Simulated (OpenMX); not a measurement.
# Cd (R-3m) in OpenMX: a series of runs

The runs below take Cd through band structure, with PBE+D3, PBE+D4.

All numbers are computed with OpenMX 3.8.5; they aren't measurements. Logs are shortened: lines on timing, memory, paths and dates and some standing lists are left out, and cuts for length are marked.

### Step 1. Starting point

The structure is trigonal, space group R-3m (No. 166). The conventional cell has a = 3.216 Å, b = 3.216 Å, c = 7.348 Å, α = 90.00°, β = 90.00°, γ = 120.00°. Cd (site symmetry -3m) has 12 Cd at 3.07 to 3.22 Å as nearest neighbours.

This isn't the form of Cd at room conditions, which is hcp.

### Step 2. Band structure, PBE+D3 (cell strained at random at fixed volume)

File run.py:

```python
from ase.io import read
from ase.calculators.openmx import OpenMX
from ase.calculators.mixing import SumCalculator
from dftd3.ase import DFTD3

atoms = read('POSCAR')

def calculator():
    omx = OpenMX(
        label='Cd',
        command='openmx',
        nohup=True,
        xc='GGA-PBE',
        kpts=(11, 11, 11),
        system_currentdirectory='./',
        data_path='./DFT_DATA13',
        level_of_fileout=0,
        definition_of_atomic_species=[['Cd', 'Cd7.0-s3p2d2', 'Cd_PBE13']],
        atoms_speciesandcoordinates_unit='Ang',
        atoms_speciesandcoordinates=[['1', 'Cd', '0', '0', '0', 6.0, 6.0]],
        scf_spinpolarization='off',
        scf_electronictemperature=580.226,
        scf_energycutoff=260.0,
        scf_maxiter=100,
        scf_eigenvaluesolver='band',
        scf_mixing_type='rmm-diisk',
        scf_init_mixing_weight=0.001,
        scf_min_mixing_weight=0.001,
        scf_max_mixing_weight=0.1,
        scf_mixing_history=25,
        scf_mixing_startpulay=8,
        scf_criterion=1e-08,
        band_dispersion=True,
        band_nkpath=7,
        band_kpath=[['10', '0.000000', '-0.500000', '0.000000', '0.000000', '0.000000', '0.000000', 'X', 'G'], ['11', '0.000000', '0.000000', '0.000000', '-0.500000', '0.000000', '0.000000', 'G', 'Y'], ['13', '-0.500000', '-0.500000', '0.000000', '0.000000', '0.000000', '0.000000', 'L', 'G'], ['10', '0.000000', '0.000000', '0.000000', '0.000000', '0.000000', '-0.500000', 'G', 'Z'], ['12', '0.000000', '-0.500000', '-0.500000', '0.000000', '0.000000', '0.000000', 'N', 'G'], ['12', '0.000000', '0.000000', '0.000000', '-0.500000', '0.000000', '-0.500000', 'G', 'M'], ['12', '-0.500000', '-0.500000', '-0.500000', '0.000000', '0.000000', '0.000000', 'R', 'G']],
    )
    return SumCalculator([omx, DFTD3(method='pbe', damping='d3zero')])

atoms.calc = calculator()
print('forces_eV_A', atoms.get_forces().round(6).tolist())
print('energy_eV', round(atoms.get_potential_energy(), 6))
print('dispersion_eV', round(atoms.calc.mixer.calcs[1].get_potential_energy(atoms), 6))
```

File POSCAR:

```
Cd
1.0
    1.6283130000      0.8859600000      2.3693640000
   -1.6676510000      0.9346250000      2.3767450000
    0.0224760000     -1.8858300000      2.3977860000
Cd
1
Direct
    0.0210030000      0.0139140000     -0.0047420000
```

Potentials or basis: OpenMX 2013 PBE set, Cd7.0-s3p2d2, grid cutoff 260 Ry.

Run with:

```sh
$ python run.py > run.log
```

What it wrote:

```text
Required cutoff energy (Ryd) for 3D-grids = 260.0000
      Used cutoff energy (Ryd) for 3D-grids = 256.1635, 243.4794, 251.8652
  Num. of grids of a-, b-, and c-axes = 25, 25, 25

  Num.Grid1.    25
  Num.Grid2.    25
  Num.Grid3.    25

  Cell_Volume =    148.052126957772 (Bohr^3)
  GridVol     =      0.009475336125 (Bohr^3)
  Cell vectors (bohr) of the grid cell (gtv)
    gtv_a =  0.123082615746,  0.066968865474,  0.179097949088
    gtv_b = -0.126056137383,  0.070647406083,  0.179655871789
    gtv_c =  0.001698939253, -0.142548078442,  0.181246340770
    |gtv_a| =  0.227398844784
    |gtv_b| =  0.230558968653
    |gtv_c| =  0.230592881730

***********************************************************

***********************************************************
                  SCF history at MD= 1
***********************************************************

   SCF=   1  NormRD=  1.000000000000  Uele= -4.647412267610
   SCF=   2  NormRD=  0.304646576787  Uele= -4.648013983522
   SCF=   3  NormRD=  0.303970985382  Uele= -4.648633118378
   SCF=   4  NormRD=  0.243613726791  Uele= -4.704730064855
   SCF=   5  NormRD=  0.196836852944  Uele= -4.749970369544
   SCF=   6  NormRD=  0.160570047109  Uele= -4.786541666125
   SCF=   7  NormRD=  0.132437222636  Uele= -4.816172050926
   SCF=   8  NormRD=  0.110581394212  Uele= -4.840232057668
   SCF=   9  NormRD=  0.028811082130  Uele= -4.945699845688
   SCF=  10  NormRD=  0.000693540158  Uele= -4.954754295910
   SCF=  11  NormRD=  0.000385542331  Uele= -4.953819905423
   SCF=  12  NormRD=  0.000055815094  Uele= -4.954105110802
   SCF=  13  NormRD=  0.000005987363  Uele= -4.954147886072
   SCF=  14  NormRD=  0.000000935918  Uele= -4.954152350690
   SCF=  15  NormRD=  0.000000178798  Uele= -4.954153004329
   SCF=  16  NormRD=  0.000000003824  Uele= -4.954153161293
   SCF=  17  NormRD=  0.000000001162  Uele= -4.954153156903

***********************************************************
        Total energy (Hartree) at MD = 1
***********************************************************

  Uele.         -4.954153156903

  Ukin.         39.054407183317
  UH0.        -621.366706647022
  UH1.           0.003049964401
  Una.         -30.558987770326
  Unl.          -2.824974983995
  Uxc0.         -7.678187988144
  Uxc1.         -7.678187988144
  Ucore.       577.769821722899
  Uhub.          0.000000000000
  Ucs.           0.000000000000
  Uzs.           0.000000000000
  Uzo.           0.000000000000
  Uef.           0.000000000000
  UvdW           0.000000000000
  Utot.        -53.279766507013

  Note:
[... 19 lines left out ...]
  (see also PRB 72, 045121(2005) for the energy contributions)

  Chemical potential (Hartree)      -0.120896997402

***********************************************************
           Eigenvalues (Hartree) of SCF KS-eq.
***********************************************************

   Chemical Potential (Hatree) =  -0.12089699740200
   Number of States            =  11.99999999999996
   Eigenvalues
              Up-spin           Down-spin

   kloop=0
   k1=  -0.45454 k2=  -0.45455 k3=  -0.45454

    1   -0.47308661103475  -0.47308661103475
    2   -0.45805206163575  -0.45805206163575
    3   -0.45333925192637  -0.45333925192637
    4   -0.42224350658064  -0.42224350658064
    5   -0.42087620783203  -0.42087620783203
    6   -0.20717547495249  -0.20717547495249
    7   -0.08227727018617  -0.08227727018617
    8    0.28292684056740   0.28292684056740
    9    0.31446385488951   0.31446385488951
   10    0.44786139721917   0.44786139721917
   11    0.48523176718417   0.48523176718417
   12    0.60436184343108   0.60436184343108
   13    0.76011693010538   0.76011693010538
   14    1.40155372956253   1.40155372956253
   [... 5 higher levels ...]

   kloop=1
   k1=  -0.45454 k2=  -0.45455 k3=  -0.36363

    1   -0.47059787371921  -0.47059787371921
    2   -0.45651087264887  -0.45651087264887
    3   -0.45265678148905  -0.45265678148905
    4   -0.42838172738591  -0.42838172738591
    5   -0.42066677136902  -0.42066677136902
    6   -0.22454240366241  -0.22454240366241
    7   -0.04366392662226  -0.04366392662226
    8    0.24225159609960   0.24225159609960
    9    0.28363260876095   0.28363260876095
   10    0.39716201786301   0.39716201786301
   11    0.51797823595815   0.51797823595815
   12    0.62197322670874   0.62197322670874
   13    0.95939828700603   0.95939828700603
   14    1.12959105276445   1.12959105276445
   [... 5 higher levels ...]

   [... 663 further k-points ...]

   kloop=665
   k1=   0.00000 k2=  -0.00000 k3=   0.00000

    1   -0.46151043090361  -0.46151043090361
    2   -0.45881528497240  -0.45881528497240
    3   -0.44877356908165  -0.44877356908165
    4   -0.43804555404245  -0.43804555404245
    5   -0.43627191934223  -0.43627191934223
    6   -0.43516373581113  -0.43516373581113
    7    0.41666459332495   0.41666459332495
    8    0.44634943242071   0.44634943242071
    9    0.53469910693981   0.53469910693981
   10    0.55453184565669   0.55453184565669
   11    0.56481762303432   0.56481762303432
   12    0.69010626533365   0.69010626533365
   13    0.99618342019354   0.99618342019354
   14    1.01216353983856   1.01216353983856
   [... 5 higher levels ...]

***********************************************************
                   Mulliken populations
***********************************************************

  Total spin moment (muB)   0.000000000

                    Up spin      Down spin     Sum           Diff
      1   Cd      6.000000000  6.000000000  12.000000000   0.000000000

 Sum of MulP: up   =     6.00000 down          =     6.00000
              total=    12.00000 ideal(neutral)=    12.00000

  Decomposed Mulliken populations

    1   Cd          Up spin      Down spin     Sum           Diff
            multiple
  s           0    0.585637868  0.585637868   1.171275737   0.000000000
   sum over m      0.585637868  0.585637868   1.171275737   0.000000000
  s           1   -0.005469682 -0.005469682  -0.010939364   0.000000000
   sum over m     -0.005469682 -0.005469682  -0.010939364   0.000000000
  s           2   -0.000370178 -0.000370178  -0.000740355   0.000000000
   sum over m     -0.000370178 -0.000370178  -0.000740355   0.000000000
   sum over m+mul  0.579798008  0.579798008   1.159596017   0.000000000
  px          0    0.130985743  0.130985743   0.261971487   0.000000000
  py          0    0.133518467  0.133518467   0.267036934   0.000000000
  pz          0    0.160815055  0.160815055   0.321630110   0.000000000
   sum over m      0.425319265  0.425319265   0.850638531   0.000000000
  px          1   -0.003668973 -0.003668973  -0.007337947   0.000000000
  py          1   -0.003277267 -0.003277267  -0.006554534   0.000000000
  pz          1   -0.001110326 -0.001110326  -0.002220653   0.000000000
   sum over m     -0.008056567 -0.008056567  -0.016113134   0.000000000
   sum over m+mul  0.417262699  0.417262699   0.834525397   0.000000000
  d3z^2-r^2   0    0.991352179  0.991352179   1.982704359   0.000000000
  dx^2-y^2    0    0.992962742  0.992962742   1.985925484   0.000000000
  dxy         0    0.992582726  0.992582726   1.985165453   0.000000000
  dxz         0    0.990613986  0.990613986   1.981227973   0.000000000
  dyz         0    0.991073627  0.991073627   1.982147254   0.000000000
   sum over m      4.958585261  4.958585261   9.917170523   0.000000000
  d3z^2-r^2   1    0.010052761  0.010052761   0.020105522   0.000000000
  dx^2-y^2    1    0.008705009  0.008705009   0.017410018   0.000000000
  dxy         1    0.008267373  0.008267373   0.016534745   0.000000000
  dxz         1    0.008419095  0.008419095   0.016838189   0.000000000
  dyz         1    0.008909794  0.008909794   0.017819589   0.000000000
   sum over m      0.044354032  0.044354032   0.088708063   0.000000000
   sum over m+mul  5.002939293  5.002939293  10.005878586   0.000000000

***********************************************************
       xyz-coordinates (Ang) and forces (Hartree/Bohr)
***********************************************************

<coordinates.forces
  1
    1    Cd     0.01089   0.04055   0.07146   0.000000000000 -0.000000000000 -0.000000000000
coordinates.forces>

***********************************************************
       Fractional coordinates of the final structure
***********************************************************

     1     Cd     0.02100300000000   0.01391400000000   0.99525800000000
```

Wall time 31 s (1 thread of Arm Neoverse V1, shared host); peak memory 0.24 GiB.

The run converged, but some of its settings lie outside the range that counts as converged (typed here: scf.energycutoff = 260; scf.Init.Mixing.Weight = 0.001; scf.Max.Mixing.Weight = 0.1), so its numbers aren't taken as properties of the crystal.

What came out:

| Property | Result |
| --- | --- |
| Free energy | -1450.1537 eV |
| Band gap along the path | none (metal or under the smearing width) |
| Dispersion energy per atom | -0.334 eV |

Caveat: the real-space grid is coarse for these elements, which adds noise of up to some 20 meV/atom to energies and shifts forces, pressures and volumes; the basis of atomic orbitals isn't converged, which shifts pressures, moduli and gaps.

[end of part 1 of 2]
